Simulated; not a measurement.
ZnCdTeSe:

```
Te Cd Se Zn
1.0
     2.18543    1.26176    7.21256
    -2.18543    1.26176    7.21256
     0.00000   -2.52352    7.21256
Te Cd Se Zn
1 1 1 1
Direct
  0.50669 0.50669 0.50669
  0.11829 0.11829 0.11829
  0.99487 0.99487 0.99487
  0.63015 0.63015 0.63015
```

The cell comes from a database or a generator and needn't be the stable form of this composition.

| Quantity | Value |
| --- | --- |
| Program | unnamed code |
| Task | single point |
| Functional | PBE |
| Potentials or basis | built-in PAW |
| Cutoff | 420 eV (not typed: the program's choice for these potentials) |
| k mesh | 7 × 7 × 7 |
| Occupations | fermi-dirac, width 0.05 eV |
| Spin | no spin polarisation |

On this cell: pressure -0.2 GPa; largest force 0.035 eV/Å; band gap on the k mesh none (metal or under the smearing width).

The same run follows on a disturbed copy (atoms moved at random, drawn with an rms of 0.05 Å):

```
Te Cd Se Zn
1.0
     2.18543    1.26176    7.21256
    -2.18543    1.26176    7.21256
     0.00000   -2.52352    7.21256
Te Cd Se Zn
1 1 1 1
Direct
  0.51087 0.50331 0.50370
  0.11362 0.12230 0.12039
  0.99295 0.99889 0.98905
  0.63575 0.64032 0.62442
```

Q: What changes?

A: The energy (extrapolated to zero smearing) moves by +6.9 meV/atom; pressure -0.2 GPa; largest force 0.389 eV/Å; band gap on the k mesh none (metal or under the smearing width).

Forces on the atoms (eV/Å):
```
Te  -0.197 -0.070  0.261
Cd   0.178  0.075 -0.126
Se   0.022  0.045  0.251
Zn  -0.003 -0.050 -0.386
```

Stress tensor (GPa, compression positive):
```
 0.19  0.28 -0.21
 0.28 -0.01 -0.07
-0.21 -0.07 -0.90
```

Cost: of two timed runs behind this (PBE single point; inputs of 4 atoms), the shorter took 13 s of wall time and the longer 65 s, on 2 threads of Intel Xeon at 2.7 GHz. Launch command: `dft run input.yaml --threads 2 --pin off --max-ram 5120MiB --backend cpu --events-out ev --progress --plain --runs-dir out`. The hosts were shared, and the program was a development build.
